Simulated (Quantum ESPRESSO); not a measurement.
# HfSeS (P3m1) in Quantum ESPRESSO: convergence with k mesh

Aim: find how far k mesh must go before the results for HfSeS settle, at PBE. This setting moves, with any that are tied to it; all else stays.

Everything below comes from runs of Quantum ESPRESSO 7.5. Logs are shortened: lines on timing, memory, paths and dates and some standing lists are left out, and cuts for length are marked.

## (1) The crystal as given

The structure is trigonal, space group P3m1 (No. 156). The conventional cell has a = 3.702 Å, b = 3.702 Å, c = 6.283 Å, α = 90.00°, β = 90.00°, γ = 120.00°. Around Hf (site symmetry 3m) lie 3 S at 2.54 Å and 3 Se at 2.67 Å. Around Se (site symmetry 3m) lie 3 Hf at 2.67 Å. S (site symmetry 3m) is surrounded by 3 Hf at 2.54 Å.

The cell comes from a database or a generator and needn't be the stable form of this composition.

## (2) With k mesh 1 × 1 × 1

Input file pw.in:

```
&CONTROL
  calculation = 'scf'
  prefix = 'pwscf'
  outdir = './tmp'
  pseudo_dir = './pseudo'
  tprnfor = .true.
  tstress = .true.
  disk_io = 'nowf'
/
&SYSTEM
  ibrav = 0
  nat = 3
  ntyp = 3
  ecutwfc = 70
  nbnd = 27
  occupations = 'smearing'
  smearing = 'fd'
  degauss = 0.00734986
/
&ELECTRONS
  conv_thr = 6d-10
  electron_maxstep = 120
  mixing_beta = 0.5
/
ATOMIC_SPECIES
Hf   178.4900 Hf_ONCV_PBE-1.2.upf
Se    78.9710 Se_ONCV_PBE-1.2.upf
S     32.0600 S_ONCV_PBE-1.2.upf
CELL_PARAMETERS angstrom
   3.7020407655    0.0000000000    0.0000000000
  -1.8510203828    3.2060613488    0.0000000000
   0.0000000000    0.0000000000    6.2831612907
ATOMIC_POSITIONS crystal
Hf     0.0000000000    0.0000000000    0.9881210900
Se     0.3333333333    0.6666666667    0.2424842600
S      0.6666666667    0.3333333333    0.7693946500
K_POINTS automatic
1 1 1 0 0 0
```

Potentials or basis: SG15 PBE 1.2.

The run is started by

```bash
$ OMP_NUM_THREADS=1 pw.x -in pw.in > pw.out
```

Wall time 3.8 s (1 thread of Arm Neoverse V1, shared host); peak memory 0.09 GiB.

What came out:

| Property | Result |
| --- | --- |
| Free energy | -6618.8851 eV |
| Pressure | 21.1 GPa |
| Largest force | 3.896 eV/Å |
| Band gap on the k mesh | 1.17 eV, direct |

## (3) With k mesh 2 × 2 × 2

pw.in, as its differences from that of step 2:

```diff
@@ -37,2 +37,2 @@
 K_POINTS automatic
-1 1 1 0 0 0
+2 2 2 0 0 0
```

Potentials or basis: SG15 PBE 1.2.

The run is started by

```bash
$ OMP_NUM_THREADS=1 pw.x -in pw.in > pw.out
```

It took 12 s on 1 thread of Arm Neoverse V1, shared host; peak memory 0.09 GiB.

What came out:

| Quantity | Value |
| --- | --- |
| Free energy | -6626.2645 eV |
| Pressure | 5.7 GPa |
| Largest force | 0.156 eV/Å |
| Band gap on the k mesh | 0.52 eV, indirect (least direct gap 1.31 eV) |

## (4) With k mesh 4 × 4 × 2

pw.in, as its differences from that of step 3:

```diff
@@ -37,2 +37,2 @@
 K_POINTS automatic
-2 2 2 0 0 0
+4 4 2 0 0 0
```

The run is started by

```bash
$ OMP_NUM_THREADS=1 pw.x -in pw.in > pw.out
```

Run time: 25 s. Hardware: 1 thread of Arm Neoverse V1, shared host; peak memory 0.11 GiB.

Results:

```
Free energy            : -6627.4514 eV
Pressure               : 2.3 GPa
Largest force          : 0.286 eV/Å
Band gap on the k mesh : 0.71 eV, indirect (least direct gap 1.54 eV)
```

## (5) With k mesh 5 × 5 × 3

pw.in, as its differences from that of step 4:

```diff
@@ -37,2 +37,2 @@
 K_POINTS automatic
-4 4 2 0 0 0
+5 5 3 0 0 0
```

The run is started by

```bash
$ OMP_NUM_THREADS=1 pw.x -in pw.in > pw.out
```

Wall time 37 s (1 thread of Arm Neoverse V1, shared host); peak memory 0.12 GiB.

What came out:

- Free energy: -6627.5150 eV
- Pressure: 2.1 GPa
- Largest force: 0.309 eV/Å
- Band gap on the k mesh: 0.80 eV, indirect (least direct gap 1.57 eV)

## (6) With k mesh 6 × 6 × 4

pw.in, as its differences from that of step 5:

```diff
@@ -37,2 +37,2 @@
 K_POINTS automatic
-5 5 3 0 0 0
+6 6 4 0 0 0
```

Potentials or basis: SG15 PBE 1.2.

The run is started by

```bash
$ OMP_NUM_THREADS=1 pw.x -in pw.in > pw.out
```

It took 75 s on 1 thread of Arm Neoverse V1, shared host; peak memory 0.14 GiB.

The run converged. Its results:

```yaml
Free_energy: -6627.5386 eV
Pressure: 1.9 GPa
Largest_force: 0.325 eV/Å
Band_gap_on_the_k_mesh: 0.74 eV, indirect (least direct gap 1.58 eV)
```

## (7) With k mesh 7 × 7 × 4

pw.in, as its differences from that of step 6:

```diff
@@ -37,2 +37,2 @@
 K_POINTS automatic
-6 6 4 0 0 0
+7 7 4 0 0 0
```

The run is started by

```bash
$ OMP_NUM_THREADS=1 pw.x -in pw.in > pw.out
```

Run time: 85 s. Hardware: 1 thread of Arm Neoverse V1, shared host; peak memory 0.14 GiB.

It converged, with:

```
Free energy            : -6627.5477 eV
Pressure               : 1.9 GPa
Largest force          : 0.334 eV/Å
Band gap on the k mesh : 0.78 eV, indirect (least direct gap 1.59 eV)
```

## (8) With k mesh 8 × 8 × 5

pw.in, as its differences from that of step 7:

```diff
@@ -37,2 +37,2 @@
 K_POINTS automatic
-7 7 4 0 0 0
+8 8 5 0 0 0
```

The run is started by

```bash
$ OMP_NUM_THREADS=1 pw.x -in pw.in > pw.out
```

It took 2 min on 1 thread of Arm Neoverse V1, shared host; peak memory 0.17 GiB.

The run converged. Its results:

| Item | Value |
| --- | --- |
| Free energy | -6627.5515 eV |
| Pressure | 1.9 GPa |
| Largest force | 0.338 eV/Å |
| Band gap on the k mesh | 0.77 eV, indirect (least direct gap 1.59 eV) |

## (9) With k mesh 10 × 10 × 6

pw.in, as its differences from that of step 8:

```diff
@@ -37,2 +37,2 @@
 K_POINTS automatic
-8 8 5 0 0 0
+10 10 6 0 0 0
```

Potentials or basis: SG15 PBE 1.2.

The run is started by

```bash
$ OMP_NUM_THREADS=1 pw.x -in pw.in > pw.out
```

Run time: 3.5 min. Hardware: 1 thread of Arm Neoverse V1, shared host; peak memory 0.23 GiB.

The run converged. Its results:

- Free energy: -6627.5538 eV
- Pressure: 1.9 GPa
- Largest force: 0.341 eV/Å
- Band gap on the k mesh: 0.75 eV, indirect (least direct gap 1.59 eV)

## (10) With k mesh 11 × 11 × 7

pw.in, as its differences from that of step 9:

```diff
@@ -37,2 +37,2 @@
 K_POINTS automatic
-10 10 6 0 0 0
+11 11 7 0 0 0
```

Potentials or basis: SG15 PBE 1.2.

The run is started by

```bash
$ OMP_NUM_THREADS=1 pw.x -in pw.in > pw.out
```

pw.out:

```text
This program is part of the open-source Quantum ESPRESSO suite
     for quantum simulation of materials; please cite
[... 6 lines left out ...]
     using ibrav=0 with symmetry is DISCOURAGED, use correct ibrav instead

     G-vector sticks info
     --------------------
     sticks:   dense  smooth     PW     G-vecs:    dense   smooth      PW
     Sum         955     955    271                39885    39885    6135

     Using Slab Decomposition

     bravais-lattice index     =            0
     lattice parameter (alat)  =       6.9958  a.u.
     unit-cell volume          =     503.2547 (a.u.)^3
     number of atoms/cell      =            3
     number of atomic types    =            3
     number of electrons       =        38.00
     number of Kohn-Sham states=           27
     kinetic-energy cutoff     =      70.0000  Ry
     charge density cutoff     =     280.0000  Ry
     scf convergence threshold =      6.0E-10
     mixing beta               =       0.5000
     number of iterations used =            8  plain     mixing
     Exchange-correlation= PBE
                           (   1   4   3   4   0   0   0)

     celldm(1)=   6.995843  celldm(2)=   0.000000  celldm(3)=   0.000000
     celldm(4)=   0.000000  celldm(5)=   0.000000  celldm(6)=   0.000000

     crystal axes: (cart. coord. in units of alat)
               a(1) = (   1.000000   0.000000   0.000000 )
               a(2) = (  -0.500000   0.866025   0.000000 )
               a(3) = (   0.000000   0.000000   1.697216 )

     reciprocal axes: (cart. coord. in units 2 pi/alat)
               b(1) = (  1.000000  0.577350 -0.000000 )
               b(2) = (  0.000000  1.154701  0.000000 )
               b(3) = (  0.000000 -0.000000  0.589200 )

     PseudoPot. # 1 for Hf read from file:
     Hf_ONCV_PBE-1.2.upf
     Pseudo is Norm-conserving, Zval = 26.0
     Generated using ONCVPSP code by D. R. Hamann
     Using radial grid of  602 points,  8 beta functions with:
                l(1) =   0
                l(2) =   0
                l(3) =   1
                l(4) =   1
                l(5) =   2
                l(6) =   2
                l(7) =   3
                l(8) =   3

     PseudoPot. # 2 for Se read from file:
     Se_ONCV_PBE-1.2.upf
     Pseudo is Norm-conserving, Zval =  6.0
     Generated using ONCVPSP code by D. R. Hamann
     Using radial grid of  602 points,  6 beta functions with:
                l(1) =   0
                l(2) =   0
                l(3) =   1
                l(4) =   1
                l(5) =   2
                l(6) =   2

     PseudoPot. # 3 for S  read from file:
     S_ONCV_PBE-1.2.upf
     Pseudo is Norm-conserving, Zval =  6.0
     Generated using ONCVPSP code by D. R. Hamann
     Using radial grid of  602 points,  4 beta functions with:
                l(1) =   0
                l(2) =   0
                l(3) =   1
                l(4) =   1

     atomic species   valence    mass     pseudopotential
     Hf               26.00   178.49000     Hf( 1.00)
     Se                6.00    78.97100     Se( 1.00)
     S                 6.00    32.06000     S ( 1.00)

      6 Sym. Ops. (no inversion) found

   Cartesian axes

     site n.     atom                  positions (alat units)
         1        Hf     tau(   1) = (   0.0000000   0.0000000   1.6770545  )
         2        Se     tau(   2) = (  -0.0000000   0.5773503   0.4115481  )
         3        S      tau(   3) = (   0.5000000   0.2886751   1.3058286  )

     number of k points=    94  Fermi-Dirac smearing, width (Ry)=  0.0073
                       cart. coord. in units 2pi/alat
        k(    1) = (   0.0000000   0.0000000   0.0000000), wk =   0.0023613
        k(    2) = (   0.0000000   0.0000000   0.0841715), wk =   0.0047226
        k(    3) = (   0.0000000   0.0000000   0.1683430), wk =   0.0047226
        k(    4) = (   0.0000000   0.0000000   0.2525144), wk =   0.0047226
        k(    5) = (   0.0000000   0.1049728   0.0000000), wk =   0.0141677
        k(    6) = (   0.0000000   0.1049728   0.0841715), wk =   0.0141677
[... 86 lines left out ...]
        k(   93) = (  -0.1818182  -0.5248639   0.1683430), wk =   0.0283353
        k(   94) = (  -0.1818182  -0.5248639   0.2525144), wk =   0.0283353

     Dense  grid:    39885 G-vectors     FFT dimensions: (  40,  40,  64)

     Initial potential from superposition of free atoms

     starting charge      37.8502, renormalised to      38.0000
     Starting wfcs are random

     Self-consistent Calculation

     iteration #  1     ecut=    70.00 Ry     beta= 0.50
     Davidson diagonalization with overlap
     ethr =  1.00E-02,  avg # of iterations = 13.9

     Threshold (ethr) on eigenvalues was too large:
     Diagonalizing with lowered threshold

     Davidson diagonalization with overlap
     ethr =  8.67E-04,  avg # of iterations =  1.2

     total energy              =    -487.00266127 Ry
     estimated scf accuracy    <       0.32107749 Ry

     iteration #  2     ecut=    70.00 Ry     beta= 0.50
     Davidson diagonalization with overlap
     ethr =  8.45E-04,  avg # of iterations =  2.2

     total energy              =    -487.05726722 Ry
     estimated scf accuracy    <       0.26182413 Ry

     iteration #  3     ecut=    70.00 Ry     beta= 0.50
     Davidson diagonalization with overlap
     ethr =  6.89E-04,  avg # of iterations =  2.0

     total energy              =    -487.11413891 Ry
     estimated scf accuracy    <       0.01693294 Ry

     iteration #  4     ecut=    70.00 Ry     beta= 0.50
     Davidson diagonalization with overlap
     ethr =  4.46E-05,  avg # of iterations =  2.8

     total energy              =    -487.11603776 Ry
     estimated scf accuracy    <       0.00135876 Ry

     iteration #  5     ecut=    70.00 Ry     beta= 0.50
     Davidson diagonalization with overlap
     ethr =  3.58E-06,  avg # of iterations =  5.5
[... 29 lines left out ...]
     total energy              =    -487.11624362 Ry
     estimated scf accuracy    <       0.00000004 Ry

     iteration # 10     ecut=    70.00 Ry     beta= 0.50
     Davidson diagonalization with overlap
     ethr =  9.95E-11,  avg # of iterations =  2.9

     total energy              =    -487.11624364 Ry
     estimated scf accuracy    <          7.4E-09 Ry

     iteration # 11     ecut=    70.00 Ry     beta= 0.50
     Davidson diagonalization with overlap
     ethr =  1.95E-11,  avg # of iterations =  2.0

     total energy              =    -487.11624364 Ry
     estimated scf accuracy    <          8.2E-10 Ry

     iteration # 12     ecut=    70.00 Ry     beta= 0.50
     Davidson diagonalization with overlap
     ethr =  2.15E-12,  avg # of iterations =  2.0

     End of self-consistent calculation

          k = 0.0000 0.0000 0.0000 (  5011 PWs)   bands (ev):

   -52.7152 -21.3645 -21.2686 -21.2686  -3.6366  -2.7252  -2.6415  -2.5671
    -2.5671  -2.5426  -2.5258  -2.5258  -1.9701   4.8918   6.7786   6.7786
     9.3888   9.7164   9.7164  11.3093  11.3093  11.8647  14.3724  14.8875
    14.8875  15.2054  18.9490

          k = 0.0000 0.0000 0.0842 (  5011 PWs)   bands (ev):

   -52.7152 -21.3645 -21.2686 -21.2686  -3.6133  -2.7337  -2.6416  -2.5671
    -2.5671  -2.5426  -2.5258  -2.5258  -2.0034   5.0122   6.7826   6.7826
     9.0928   9.7004   9.7004  11.3050  11.3050  11.9463  14.6167  14.9383
    14.9383  15.2894  18.9737

          k = 0.0000 0.0000 0.1683 (  5000 PWs)   bands (ev):

   -52.7152 -21.3645 -21.2686 -21.2686  -3.5557  -2.7578  -2.6418  -2.5671
    -2.5671  -2.5426  -2.5258  -2.5258  -2.0773   5.3254   6.7916   6.7916
     8.4706   9.6648   9.6648  11.2955  11.2955  12.0551  15.0566  15.0566
    15.0869  15.6455  19.0151

          k = 0.0000 0.0000 0.2525 (  4988 PWs)   bands (ev):

   -52.7152 -21.3645 -21.2686 -21.2686  -3.5027  -2.7844  -2.6419  -2.5671
    -2.5671  -2.5426  -2.5258  -2.5258  -2.1353   5.6525   6.7989   6.7989
     7.9470   9.6367   9.6367  11.2878  11.2878  12.1042  15.1565  15.1565
    15.2996  16.3051  18.3609

          k = 0.0000 0.1050 0.0000 (  4998 PWs)   bands (ev):
[... 608 lines left out ...]
          k =-0.1818-0.5249 0.0842 (  4970 PWs)   bands (ev):

   -52.7101 -21.4077 -21.3327 -21.3303  -2.6892  -2.6342  -2.5874  -2.5707
    -2.5697  -2.5616  -2.5114  -2.2495  -1.9860   5.0637   6.1479   6.7658
     7.2907   7.4451   7.9694  11.5848  12.7625  13.1242  14.7150  15.5619
    16.6011  17.5032  18.5544

          k =-0.1818-0.5249 0.1683 (  4966 PWs)   bands (ev):

   -52.7101 -21.4077 -21.3327 -21.3303  -2.6867  -2.6342  -2.5889  -2.5710
    -2.5699  -2.5616  -2.5114  -2.2601  -1.9738   5.0502   6.0560   6.7447
     7.2917   7.5905   8.0464  11.4966  12.7315  13.1191  14.7247  15.7746
    16.5556  17.1233  18.4829

          k =-0.1818-0.5249 0.2525 (  4982 PWs)   bands (ev):

   -52.7101 -21.4077 -21.3327 -21.3303  -2.6845  -2.6342  -2.5909  -2.5715
    -2.5700  -2.5616  -2.5114  -2.2742  -1.9564   5.0296   5.9792   6.7466
     7.2660   7.6908   8.1713  11.3928  12.7320  13.1258  14.7452  15.9286
    16.5119  16.6466  18.6586

     the Fermi energy is    10.0529 ev

!    total energy              =    -487.11624364 Ry
     estimated scf accuracy    <          7.9E-11 Ry
     smearing contrib. (-TS)   =      -0.00009524 Ry
     internal energy E=F+TS    =    -487.11614840 Ry

     The total energy is F=E-TS. E is the sum of the following terms:
     one-electron contribution =    -387.28352479 Ry
     hartree contribution      =     217.18160608 Ry
     xc contribution           =     -47.11917354 Ry
     ewald contribution        =    -269.89505615 Ry

     convergence has been achieved in  12 iterations

     Forces acting on atoms (cartesian axes, Ry/au):

     atom    1 type  1   force =     0.00000000   -0.00000000   -0.00397933
     atom    2 type  2   force =     0.00000000    0.00000000    0.01330345
     atom    3 type  3   force =     0.00000000    0.00000000   -0.00932412

     Total force =     0.016726     Total SCF correction =     0.000037

     Computing stress (Cartesian axis) and pressure

          total   stress  (Ry/bohr**3)                   (kbar)     P=       18.53
   0.00010063   0.00000000   0.00000000           14.80        0.00        0.00
   0.00000000   0.00010063  -0.00000000            0.00       14.80       -0.00
   0.00000000  -0.00000000   0.00017654            0.00       -0.00       25.97

=------------------------------------------------------------------------------=
   JOB DONE.
=------------------------------------------------------------------------------=
```

Run time: 4.8 min. Hardware: 1 thread of Arm Neoverse V1, shared host; peak memory 0.28 GiB.

Results:

```
Free energy            : -6627.5541 eV
Pressure               : 1.9 GPa
Largest force          : 0.342 eV/Å
Band gap on the k mesh : 0.77 eV, indirect (least direct gap 1.59 eV)
```

## (11) The series at a glance

```csv
k mesh,"energy less the tightest run, at zero smearing (meV/atom)",pressure (GPa),largest force (eV/Å),gap on the mesh (eV),SCF cycles,CPU time (s),peak memory (GiB)
1 × 1 × 1,2892.31,21.14,3.896,1.171,12,3.8,0.09
2 × 2 × 2,437.20,5.67,0.156,0.517,12,12,0.09
4 × 4 × 2,34.99,2.32,0.286,0.709,12,25,0.11
5 × 5 × 3,13.41,2.07,0.309,0.804,12,37,0.12
6 × 6 × 4,5.38,1.95,0.325,0.743,12,75,0.14
7 × 7 × 4,2.28,1.90,0.334,0.783,12,85,0.14
8 × 8 × 5,0.96,1.87,0.338,0.771,12,120,0.17
10 × 10 × 6,0.13,1.86,0.341,0.753,12,210,0.23
11 × 11 × 7,0.00,1.85,0.342,0.767,12,290,0.28
```

Against the tightest run, the energy stays within 1 meV/atom from 8 × 8 × 5 on; the pressure stays within 0.1 GPa from 6 × 6 × 4 on; the largest force stays within 0.005 eV/Å from 8 × 8 × 5 on. Not settled before the last step: the gap on the mesh (to 0.01 eV). Meshes of other sizes hit other points, so gaps and Fermi surfaces needn't settle smoothly. The tightest run that finished is the yardstick and may itself not be fully converged.

Caveats: spin-orbit coupling is left out, which moves the levels of the heavy elements; an odd mesh through Γ misses points on the zone boundary, where band edges often lie; this functional lacks dispersion, which binds the layers, so the pressure and a relaxed spacing across them are unreliable.
